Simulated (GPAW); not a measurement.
# TiSe2 (P-3m1) in GPAW: further runs, part 2 of 2

GPAW 26.7.0. The steps go on from the part before.

### Step 4. Relaxation of cell and atoms, BLYP+D4

The COD entry that gives the cell may itself be a prediction, so a difference from it is no test against experiment.

run.py

```python
from ase import Atoms
from ase.calculators.mixing import SumCalculator
from ase.filters import FrechetCellFilter
from ase.io import write
from ase.optimize import BFGS
from dftd4.ase import DFTD4
from gpaw import GPAW, PW, setup_paths

setup_paths.insert(0, '.')

atoms = Atoms(['Se', 'Se', 'Ti'],
              cell=[[3.536, 0.0, 0.0],
                    [-1.768, 3.0622658278, 0.0],
                    [0.0, 0.0, 6.004]],
              scaled_positions=[[0.6666666667, 0.3333333333, 0.7448],
                                [0.3333333333, 0.6666666667, 0.2552],
                                [0.0, 0.0, 0.0]],
              pbc=True)

calc = GPAW(mode=PW(600),
            xc='BLYP',
            kpts={'size': (6, 6, 3), 'gamma': True},
            occupations={'name': 'fermi-dirac', 'width': 0.05},
            nbands=24,
            convergence={'density': 1e-05, 'energy': 1e-05},
            eigensolver='davidson',
            maxiter=150,
            txt='gpaw.txt')
atoms.calc = SumCalculator([calc, DFTD4(method='blyp')])
opt = BFGS(FrechetCellFilter(atoms), trajectory='relax.traj', logfile='-')
done = opt.run(fmax=0.01, steps=100)
calc.write('gs.gpw')
write('result.traj', atoms)
print('Converged:', done)
print('Cell:', atoms.cell.cellpar().round(4))
print('Volume:', round(atoms.get_volume(), 4))
print(atoms.get_scaled_positions().round(5))
```

Potentials or basis: PAW data sets generated in the run's folder for this functional, pw.

Run with:

```bash
gpaw-setup -f BLYP Se Ti
OMP_NUM_THREADS=1 python run.py
```

gpaw.txt:

```text
__  _  _
 | _ |_)|_||  |
 |__||  | ||/\| - 26.7.0

Input parameters:
  mode=PW(ecut=600.0),
  convergence={'density': 1e-05, 'energy': 1e-05},
  eigensolver=Davidson(niter=2),
  kpts=MonkhorstPack(size=(6, 6, 3), gamma=True),
  maxiter=150,
  nbands=24,
  occupations=Occupations(name='fermi-dirac', width=0.05),
  xc=XC(name='BLYP')

Diagonalizing LCAO Hamiltonian
Converting LCAO to pw mode

            Se

         Se

       Ti

Atoms  # Å, Bohr magnetons
|   | symbol |         x |        y |        z |    initial magnetic moments |
|---|--------|-----------|----------|----------|-----------------------------|
[... 1408 lines left out ...]

Atoms  # Å, Bohr magnetons
|   | symbol |         x |        y |        z |    initial magnetic moments |
|---|--------|-----------|----------|----------|-----------------------------|
| 0 |     Se |  1.775718 | 1.025213 | 4.426777 | ( 0.0000,  0.0000,  0.0000) |
| 1 |     Se |  0.000000 | 2.050424 | 1.542592 | ( 0.0000,  0.0000,  0.0000) |
| 2 |     Ti | -0.000000 | 0.000000 | 0.000000 | ( 0.0000,  0.0000,  0.0000) |

Unit cell  # Å
| periodic |         x |         y |         z |  lengths |     angles |
|----------|-----------|-----------|-----------|----------|------------|
|      yes |  3.551439 | -0.000000 | -0.000001 | 3.551439 |  89.999975 |
|      yes | -1.775719 |  3.075636 |  0.000001 | 3.551439 |  90.000025 |
|      yes | -0.000001 |  0.000001 |  5.969369 | 5.969369 | 120.000000 |
[... 217 lines left out ...]
       Ti

Atoms  # Å, Bohr magnetons
|   | symbol |         x |        y |         z |    initial magnetic moments |
|---|--------|-----------|----------|-----------|-----------------------------|
| 0 |     Se |  1.775558 | 1.025121 |  4.426545 | ( 0.0000,  0.0000,  0.0000) |
| 1 |     Se |  0.000000 | 2.050239 |  1.542530 | ( 0.0000,  0.0000,  0.0000) |
| 2 |     Ti | -0.000000 | 0.000000 | -0.000000 | ( 0.0000,  0.0000,  0.0000) |

Unit cell  # Å
| periodic |         x |         y |         z |  lengths |     angles |
|----------|-----------|-----------|-----------|----------|------------|
|      yes |  3.551119 | -0.000000 | -0.000001 | 3.551119 |  89.999975 |
|      yes | -1.775559 |  3.075359 |  0.000001 | 3.551119 |  90.000025 |
|      yes | -0.000001 |  0.000001 |  5.969075 | 5.969075 | 120.000000 |
[... 203 lines left out ...]
Forces  # eV/Ang
|        x |        y |        z |
|----------|----------|----------|
|  0.00000 | -0.00000 | -0.01546 |  # Se   0
| -0.00000 |  0.00000 |  0.01546 |  # Se   1
|  0.00000 |  0.00000 |  0.00000 |  # Ti   2

# Writing to gs.gpw (mode='')
```

stdout:

```text
Step          Energy          fmax
BFGS:    0      -16.850476        0.223670
BFGS:    1      -16.852839        0.162609
BFGS:    2      -16.855781        0.048347
BFGS:    3      -16.855837        0.050359
BFGS:    4      -16.856119        0.050457
BFGS:    5      -16.856037        0.028351
BFGS:    6      -16.855957        0.012485
BFGS:    7      -16.855945        0.009956
Converged: True
Cell: [  3.5511   3.5511   5.9691  90.      90.     120.    ]
Volume: 65.1881
[[0.66667 0.33333 0.74158]
 [0.33333 0.66667 0.25842]
 [0.      0.      0.     ]]
```

Results:

```
Free energy                            : -16.8613 eV
Relaxed volume                         : 21.73 Å³/atom
Relaxed cell                           : a = 3.551 Å, b = 3.551 Å, c = 5.969 Å, α = 90.00°, β = 90.00°, γ = 120.00°
Space group after relaxing (to 0.05 Å) : P-3m1 (No. 164)
Energy gained by relaxing              : 1.8 meV/atom
Ionic steps                            : 8
Pressure after relaxing                : 0.0 GPa
Largest force after relaxing           : 0.009 eV/Å
Band gap on the k mesh                 : none (metal or under the smearing width)
Dispersion energy per atom             : -0.655 eV
```

Forces on the atoms (eV/Å):
```
Se   0.000  0.000 -0.009
Se   0.000  0.000  0.009
Ti   0.000  0.000  0.000
```

Step by step:
```tsv
step	energy change (eV)	largest force (eV/Å)	pressure (GPa)	volume (Å³)
1	0.0000	0.2237	1.10	65.01
2	-0.0024	0.1625	0.76	65.15
3	-0.0053	0.0128	-0.07	65.49
4	-0.0054	0.0095	-0.09	65.49
5	-0.0056	0.0230	-0.26	65.40
6	-0.0056	0.0127	-0.19	65.31
7	-0.0055	0.0065	-0.06	65.20
8	-0.0055	0.0085	-0.05	65.19
```

Final structure:
```cif
data_structure
_symmetry_space_group_name_H-M 'P 1'
_symmetry_Int_Tables_number 1
_cell_length_a 3.5511
_cell_length_b 3.5511
_cell_length_c 5.9691
_cell_angle_alpha 90.000
_cell_angle_beta 90.000
_cell_angle_gamma 120.000
_cell_volume 65.19
loop_
_atom_site_label
_atom_site_type_symbol
_atom_site_fract_x
_atom_site_fract_y
_atom_site_fract_z
_atom_site_occupancy
Se1 Se 0.66667 0.33333 0.74158 1
Se2 Se 0.33333 0.66667 0.25842 1
Ti1 Ti 0.00000 0.00000 0.00000 1
```

Levels at points of the mesh, in eV from the Fermi level:
| k point | band 9 | band 10 | band 11 | band 12 | band 13 | band 14 | band 15 | band 16 |
| --- | --- | --- | --- | --- | --- | --- | --- | --- |
| (0.00, 0.00, 0.00) | -2.34 | 0.19 | 0.38 | 0.38 | 0.41 | 0.41 | 0.62 | 3.12 |
| (0.50, 0.00, 0.00) | -2.72 | -2.70 | -2.30 | -1.43 | 0.09 | 1.25 | 1.64 | 3.06 |
| (0.50, 0.50, 0.00) | -2.72 | -2.70 | -2.30 | -1.43 | 0.09 | 1.25 | 1.64 | 3.06 |

Caveat: the real-space grid changes only in steps as the cell moves.

### Step 5. Relaxation of cell and atoms, PBEsol+D4

run.py

```python
from ase.calculators.mixing import SumCalculator
from ase.filters import FrechetCellFilter
from ase.io import read, write
from ase.optimize import BFGS
from dftd4.ase import DFTD4
from gpaw import GPAW, PW, setup_paths

setup_paths.insert(0, '.')

atoms = read('TiSe2.cif')

calc = GPAW(mode=PW(600),
            xc='PBEsol',
            kpts={'size': (6, 6, 3), 'gamma': True},
            occupations={'name': 'fermi-dirac', 'width': 0.05},
            nbands=24,
            convergence={'density': 1e-05, 'energy': 1e-05},
            maxiter=150,
            txt='gpaw.txt')
atoms.calc = SumCalculator([calc, DFTD4(method='pbesol')])
opt = BFGS(FrechetCellFilter(atoms), trajectory='relax.traj', logfile='-')
done = opt.run(fmax=0.02, steps=40)
calc.write('gs.gpw')
write('result.traj', atoms)
print('Converged:', done)
print('Cell:', atoms.cell.cellpar().round(4))
print('Volume:', round(atoms.get_volume(), 4))
print(atoms.get_scaled_positions().round(5))
```

TiSe2.cif

```cif
data_TiSe2
_cell_length_a 3.53600000
_cell_length_b 3.53600000
_cell_length_c 6.00400000
_cell_angle_alpha 90.00000000
_cell_angle_beta 90.00000000
_cell_angle_gamma 120.00000000
_space_group_name_H-M_alt 'P-3m1'
_space_group_name_Hall '-P 3 2"'
_space_group_IT_number 164
loop_
_space_group_symop_operation_xyz
'x,y,z'
'-x,-y,-z'
'-y,x-y,z'
'y,-x+y,-z'
'-x+y,-x,z'
'x-y,x,-z'
'y,x,-z'
'-y,-x,z'
'x-y,-y,-z'
'-x+y,y,z'
'-x,-x+y,-z'
'x,x-y,z'
loop_
_atom_site_label
_atom_site_type_symbol
_atom_site_symmetry_multiplicity
_atom_site_Wyckoff_symbol
_atom_site_fract_x
_atom_site_fract_y
_atom_site_fract_z
_atom_site_occupancy
Se1 Se 2 d 0.6666666667 0.3333333333 0.7448000000 1
Ti1 Ti 1 a 0.0000000000 0.0000000000 0.0000000000 1
```

Potentials or basis: PAW data sets generated in the run's folder for this functional, pw.

Run with:

```bash
gpaw-setup -f PBEsol Se Ti
OMP_NUM_THREADS=1 python run.py
```

gpaw.txt:

```text
__  _  _
 | _ |_)|_||  |
 |__||  | ||/\| - 26.7.0

Input parameters:
  mode=PW(ecut=600.0),
  convergence={'density': 1e-05, 'energy': 1e-05},
  kpts=MonkhorstPack(size=(6, 6, 3), gamma=True),
  maxiter=150,
  nbands=24,
  occupations=Occupations(name='fermi-dirac', width=0.05),
  xc=XC(name='PBEsol')

Diagonalizing LCAO Hamiltonian
Converting LCAO to pw mode

            Se

         Se

       Ti

Atoms  # Å, Bohr magnetons
|   | symbol |         x |        y |        z |    initial magnetic moments |
|---|--------|-----------|----------|----------|-----------------------------|
| 0 |     Se |  1.768000 | 1.020755 | 4.471779 | ( 0.0000,  0.0000,  0.0000) |
| 1 |     Se | -0.000000 | 2.041511 | 1.532221 | ( 0.0000,  0.0000,  0.0000) |
| 2 |     Ti |  0.000000 | 0.000000 | 0.000000 | ( 0.0000,  0.0000,  0.0000) |

Unit cell  # Å
| periodic |         x |        y |        z |  lengths |     angles |
|----------|-----------|----------|----------|----------|------------|
[... 247 lines left out ...]
Symmetry operations  # r_c * U_cc + t_c -> r_c
|    | kind |            matrix            |
|----|------|------------------------------|
|  0 |  σ   |  1, 1, 0,  0,-1, 0,  0, 0, 1 |
|  1 |  S6  |  1, 1, 0, -1, 0, 0,  0, 0,-1 |
|  2 |  E   |  1, 0, 0,  0, 1, 0,  0, 0, 1 |
|  3 |  C2  |  1, 0, 0, -1,-1, 0,  0, 0,-1 |
|  4 |  C2  |  0, 1, 0,  1, 0, 0,  0, 0,-1 |
|  5 |  C3  |  0, 1, 0, -1,-1, 0,  0, 0, 1 |
|  6 |  S6  |  0,-1, 0,  1, 1, 0,  0, 0,-1 |
|  7 |  σ   |  0,-1, 0, -1, 0, 0,  0, 0, 1 |
|  8 |  σ   | -1, 0, 0,  1, 1, 0,  0, 0, 1 |
|  9 |  i   | -1, 0, 0,  0,-1, 0,  0, 0,-1 |
| 10 |  C3  | -1,-1, 0,  1, 0, 0,  0, 0, 1 |
| 11 |  C2  | -1,-1, 0,  0, 1, 0,  0, 0,-1 |
[... 186 lines left out ...]
No gap
No difference between direct/indirect transitions

Stress tensor  # eV/Ang^3
|         x |        y |         z |
|-----------|----------|-----------|
|  0.014429 | 0.000000 | -0.000000 |
|  0.000000 | 0.014429 |  0.000000 |
| -0.000000 | 0.000000 |  0.002986 |

Forces  # eV/Ang
|        x |        y |        z |
|----------|----------|----------|
| -0.00000 |  0.00000 | -0.03021 |  # Se   0
|  0.00000 | -0.00000 |  0.03021 |  # Se   1
| -0.00000 |  0.00000 |  0.00000 |  # Ti   2

Diagonalizing LCAO Hamiltonian
Converting LCAO to pw mode

            Se

         Se

       Ti
[... 1859 lines left out ...]
Forces  # eV/Ang
|        x |        y |        z |
|----------|----------|----------|
|  0.00001 | -0.00000 |  0.00248 |  # Se   0
| -0.00001 |  0.00000 | -0.00248 |  # Se   1
|  0.00000 | -0.00000 |  0.00000 |  # Ti   2

# Writing to gs.gpw (mode='')
```

Results:

```yaml
Free_energy: -18.8844 eV
Relaxed_volume: 19.87 Å³/atom
Relaxed_cell: a = 3.448 Å, b = 3.448 Å, c = 5.790 Å, α = 90.00°, β = 90.00°, γ = 120.00°
Space_group_after_relaxing_to_0.05_Å: P-3m1 (No. 164)
Energy_gained_by_relaxing: 18.1 meV/atom
Ionic_steps: 10
Pressure_after_relaxing: -0.1 GPa
Largest_force_after_relaxing: 0.005 eV/Å
Band_gap_on_the_k_mesh: none (metal or under the smearing width)
Dispersion_energy_per_atom: -0.211 eV
```

Forces on the atoms (eV/Å):
```
Se   0.000  0.000  0.005
Se   0.000  0.000 -0.005
Ti   0.000  0.000  0.000
```

Step by step:
```csv
step,energy change (eV),largest force (eV/Å),pressure (GPa),volume (Å³)
1,0.0000,0.0391,-3.68,65.01
2,-0.0098,0.0313,-3.11,64.55
3,-0.0336,0.3770,0.14,62.03
4,-0.0373,0.3467,0.21,61.78
5,-0.0485,0.0311,-0.06,60.55
6,-0.0490,0.0250,-0.17,60.62
7,-0.0522,0.0131,-0.65,60.69
8,-0.0539,0.0310,-0.68,60.35
9,-0.0543,0.0228,-0.32,59.80
10,-0.0542,0.0045,-0.06,59.61
```

Final structure:
```xyz
3
Lattice="3.4480 0.0000 0.0000 -1.7240 2.9860 0.0000 0.0000 0.0000 5.7898" Properties=species:S:1:pos:R:3 pbc="T T T"
Se    1.7240    0.9953    4.2398
Se    0.0000    1.9907    1.5500
Ti    0.0000    0.0000    0.0000
```

Caveat: the real-space grid changes only in steps as the cell moves.

### Step 6. Single point, PBE+U (volume scaled by 1.04)

run.py

```python
from ase.dft.bandgap import bandgap
from ase.io import read, write
from ase.units import GPa
from gpaw import GPAW, PW

atoms = read('POSCAR')

calc = GPAW(mode=PW(400),
            xc='PBE',
            kpts={'size': (7, 7, 4), 'gamma': True},
            occupations={'name': 'fermi-dirac', 'width': 0.05},
            setups={'Ti': ':d,4.5'},
            nbands=24,
            convergence={'density': 1e-05, 'energy': 1e-05},
            maxiter=80,
            txt='gpaw.txt')
atoms.calc = calc
energy = atoms.get_potential_energy()
forces = atoms.get_forces()
stress = atoms.get_stress()
calc.write('gs.gpw')
write('result.traj', atoms)
print(f'Energy: {energy:.6f} eV')
print('Forces (eV/A):')
print(forces.round(4))
print('Stress (GPa):', (stress / GPa).round(3))
print('Fermi level:', round(calc.get_fermi_level(), 4), 'eV')
print(f'Gap: {bandgap(calc)[0]:.4f} eV, direct: {bandgap(calc, direct=True)[0]:.4f} eV')
```

POSCAR

```
TiSe2
1.0
    3.5825316519      0.0000000000      0.0000000000
   -1.7912658260      3.1025634204      0.0000000000
    0.0000000000      0.0000000000      6.0830090605
Se Ti
2 1
Direct
    0.6666666667      0.3333333333      0.7448000000
    0.3333333333      0.6666666667      0.2552000000
    0.0000000000      0.0000000000      0.0000000000
```

Potentials or basis: GPAW PAW data sets (gpaw-data 1.2.1), pw.

Run with:

```bash
OMP_NUM_THREADS=1 python run.py
```

These settings aren't checked as converged: the numbers below hold their error.

What came out:

| Item | Value |
| --- | --- |
| Free energy | -13.7445 eV |
| Pressure | 0.9 GPa |
| Largest force | 0.199 eV/Å |
| Band gap on the k mesh | 0.12 eV, indirect (least direct gap 0.68 eV) |

Caveat: the cutoff is short for stress and forces, so pressures can be off by a GPa or more; an odd mesh through Γ misses points on the zone boundary, where band edges often lie; this functional lacks dispersion, which binds the layers, so the pressure and a relaxed spacing across them are unreliable.

### Step 7. Overview

| task | level | potentials or basis | cell | k mesh | cutoff (eV) | maxiter | optimizer | fmax | max steps | eigensolver | gap on the mesh (eV) | pressure (GPa) | relaxed volume (Å³/atom) | largest force (eV/Å) |
| --- | --- | --- | --- | --- | --- | --- | --- | --- | --- | --- | --- | --- | --- | --- |
| single point | PBE | GPAW PAW data sets (gpaw-data 1.2.1), pw | volume scaled by 0.92 | 7 × 7 × 4 | 450 | 80 | - | - | - | - | none | 9.7 | - | 1.05 |
| relaxation of cell and atoms | TASK | GPAW PAW data sets (gpaw-data 1.2.1), pw | relaxed | 6 × 6 × 3 | 600 | 150 | LBFGS | 0.02 eV/Å | 100 | - | 0.44 | 0.0 | 32.88 | 0.01 |
| relaxation of cell and atoms | BLYP+D4 | PAW data sets generated in the run's folder for this functional, pw | relaxed | 6 × 6 × 3 | 600 | 150 | BFGS | 0.01 eV/Å | 100 | davidson | none | 0.0 | 21.73 | 0.01 |
| relaxation of cell and atoms | PBEsol+D4 | PAW data sets generated in the run's folder for this functional, pw | relaxed | 6 × 6 × 3 | 600 | 150 | BFGS | 0.02 eV/Å | 40 | - | none | -0.1 | 19.87 | - |

Alike in all rows: no spin polarisation; smearing fermi-dirac 0.05 eV.

Caveats: the real-space grid changes only in steps as the cell moves (some runs); the cutoff is short for stress and forces, so pressures can be off by a GPa or more (some runs); this functional lacks dispersion, which binds the layers, so the pressure and a relaxed spacing across them are unreliable (some runs); the volume moved by over 15 % at a fixed basis, so the end points are rough (some runs); the PAW data sets were made with another functional, which shifts forces and pressure a little (some runs); an odd mesh through Γ misses points on the zone boundary, where band edges often lie (some runs); the volume moved by +52 % from the deposited cell, more than functionals usually miss (some runs).

Absolute energies hang on the potentials; compare differences alone.
